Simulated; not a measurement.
TiAl:

```
Ti Al
1.0
     3.17906    0.00000    0.00000
     0.00000    3.17906    0.00000
     0.00000    0.00000    3.17906
Ti Al
1 1
Direct
  0.00000 0.00000 0.00000
  0.50000 0.50000 0.50000
```

The cell comes from a database or a generator and needn't be the stable form of this composition.

Base run:

- Program: an electronic-structure code
- Functional: LDA
- Potentials or basis: all-electron LAPW, scalar-relativistic
- Cutoff: 205 eV
- Density cutoff: 820 eV
- Basis error allowed: 0.001 eV/atom
- k mesh: 8 × 8 × 8
- Occupations: fermi-dirac, width 0.05 eV
- Spin: no spin polarisation

Its results: pressure -5.8 GPa.

Q: The run is repeated on the same cell with these changes: functional from LDA to r2SCAN. What comes out?

A: Pressure -0.7 GPa.

Not every run made on this cell is shown here.

Wall times with 2 atoms in the input: LDA band structure, 6.2 s; r2SCAN band structure, 9.1 s. They ran on one thread of Arm Neoverse V2. This isn't a like-for-like benchmark. The hosts were shared, so the times are rough. The program was a development build.
